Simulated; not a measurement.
Ga2O3:

```
CELL_PARAMETERS angstrom
2.31792 1.25813 4.47427
-2.55099 1.42870 4.54915
0.03118 -3.00436 4.61371
ATOMIC_POSITIONS crystal
Ga 0.35532 0.35765 0.35486
Ga 0.14258 0.14427 0.14809
Ga 0.64685 0.64193 0.64522
Ga 0.85929 0.85231 0.85450
O 0.55159 0.94818 0.25058
O 0.24989 0.55250 0.94857
O 0.94469 0.25449 0.54970
O 0.44761 0.05485 0.74695
O 0.74922 0.44350 0.05594
O 0.05295 0.75033 0.44558
```

```yaml
Program: an electronic-structure code
Task: relaxation of cell and atoms
Functional: PBEsol
Dispersion: D3(BJ)
Potentials_or_basis: built-in PAW
Cutoff: "420 eV (not typed: the program's choice for these potentials)"
k_mesh: 7 × 7 × 6
Occupations: fermi-dirac, width 0.05 eV
Spin: no spin polarisation
```

At the start: volume 9.60 Å³/atom.

Question: How do energy, volume and symmetry change on relaxing?

Answer: It ends after 9 steps and the volume is 9.57 Å³/atom (-0.3 %); space group R-3c (No. 167, to 0.05 Å).

The path:
```csv
step,energy change (eV),largest force (eV/Å),volume (Å³)
1,0.0000,0.9526,96.04
2,-0.3128,0.6080,95.99
3,-0.3994,0.0129,95.70
4,-0.4001,0.0023,95.64
5,-0.4140,0.0051,95.64
6,-0.4146,0.0015,95.72
7,-0.4150,0.0017,95.72
8,-0.4150,0.0001,95.72
9,-0.4150,0.0001,95.72
```

Final structure:
```
Ga O
1.0
     2.48963    1.43720    4.45741
    -2.49000    1.43728    4.45728
    -0.00012   -2.87526    4.45719
Ga O
4 6
Direct
  0.35577 0.35576 0.35577
  0.14423 0.14424 0.14423
  0.64423 0.64424 0.64423
  0.85577 0.85576 0.85576
  0.55278 0.94722 0.25000
  0.25000 0.55278 0.94722
  0.94722 0.25000 0.55278
  0.44722 0.05278 0.75000
  0.75000 0.44722 0.05278
  0.05278 0.75000 0.44722
```

Caveat: the plane-wave basis is chosen anew once the cell has moved, so the energies of steps on either side of that aren't comparable; the pressure holds a Pulay correction of +0.9 GPa for the finite cutoff; the PAW data sets come from PBE, with cores solved anew for the run's functional, which leaves a small shift of forces and pressure.

Run time: the PBEsol+D3(BJ) cell relaxation behind this (10 atoms in its input) took 8.9 min on 4 threads of AMD EPYC 7571, with a peak memory of 0.94 GiB. Launch command: `dft run input.yaml --threads 4 --pin off --max-ram 11264MiB --backend cpu --events-out ev --progress --plain --runs-dir out`. The host was shared with other jobs. The program was a development build.
